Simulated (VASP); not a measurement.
Crystal: TePtSe.

```xyz
3
Lattice="3.9077 0.0000 0.0000 -1.9538 3.3841 0.0000 0.0000 0.0000 5.3424" Properties=species:S:1:pos:R:3 pbc="T T T"
Pt    0.0000    2.2561    5.3023
Te    0.0000    0.0000    1.3496
Se    1.9538    1.1280    4.0330
```

The cell comes from a database or a generator and needn't be the stable form of this composition.

* Program: VASP 6.6.1
* Task: relaxation of cell and atoms
* Functional: RPBE
* Potentials or basis: VASP PAW PBE potentials, release 64 (Pt, Te, Se)
* Cutoff: 600 eV
* k mesh: 8 × 8 × 5
* Occupations: fermi-dirac, width 0.05 eV
* Spin: no spin polarisation

At the start: pressure 4.0 GPa; volume 23.55 Å³/atom.

How do energy, volume and symmetry change on relaxing?

Over 60 steps the energy falls by 46.6 meV/atom and the volume is 33.93 Å³/atom (+44.1 %); space group P3m1 (No. 156, to 0.05 Å).

The path:
```
step  energy change (eV)  largest force (eV/Å)  pressure (GPa)  volume (Å³)
   1              0.0000                0.3057            4.01        70.65
   3             -0.0323                0.1743            0.06        73.18
   5             -0.0341                0.1183            0.12        73.34
   7             -0.0364                0.0711            0.10        73.95
   9             -0.0417                0.1065           -0.19        75.41
  11             -0.0442                0.3962           -0.44        77.69
  13             -0.0486                0.4219           -0.18        78.43
  15             -0.0647                0.5361            0.98        81.33
  17             -0.0685                0.6903            2.59        84.33
  19             -0.0730                0.7000            2.63        85.31
  21             -0.0823                0.7821            2.99        89.68
  23             -0.0826                0.8294            3.18        98.90
  25              0.0122                0.2660            0.11       131.42
  27             -0.0725                0.5569            1.90       121.38
  29             -0.0798                0.6209            2.23       118.49
  31             -0.1246                0.2228           -0.08       117.95
  33             -0.1263                0.1742           -0.24       117.61
  35             -0.1277                0.3254           -0.05       115.06
  37             -0.1303                0.1056           -0.02       115.68
  39             -0.1314                0.0962            0.21       114.44
  41             -0.1322                0.0493            0.00       113.88
  43             -0.1329                0.0324           -0.12       113.68
  45             -0.1335                0.0325           -0.27       113.24
  47             -0.1344                0.0655           -0.03       112.12
  49             -0.1346                0.0872            0.04       111.66
  51             -0.1357                0.0817            0.09       110.11
  53             -0.1362                0.1529            0.14       107.89
  55             -0.1374                0.1436           -0.14       106.41
  57             -0.1375                0.1553           -0.27       105.60
  59             -0.1396                0.0293           -0.07       102.69
  60             -0.1397                0.0098           -0.01       101.80
```

Final structure:
```cif
data_structure
_symmetry_space_group_name_H-M 'P 1'
_symmetry_Int_Tables_number 1
_cell_length_a 3.9253
_cell_length_b 3.9253
_cell_length_c 7.6290
_cell_angle_alpha 90.000
_cell_angle_beta 90.000
_cell_angle_gamma 120.000
_cell_volume 101.80
loop_
_atom_site_label
_atom_site_type_symbol
_atom_site_fract_x
_atom_site_fract_y
_atom_site_fract_z
_atom_site_occupancy
Pt1 Pt 0.33333 0.66667 0.99521 1
Te1 Te 0.00000 0.00000 0.17895 1
Se1 Se 0.66667 0.33333 0.82584 1
```

Caveat: the volume moved by over 15 % at a fixed basis, so the end points are rough; the PAW data sets were made with another functional, which shifts forces and pressure a little; this functional lacks dispersion, which binds the layers, so the pressure and a relaxed spacing across them are unreliable, and here the layers came unbound.

The RPBE cell relaxation behind this (3 atoms in its input) took 17 min (wall time) on one MPI rank of Intel Xeon 6975P-C (Granite Rapids). Command: `mpirun -np 1 vasp_std > vasp.out`. The host was shared with other jobs, which can slow a run.
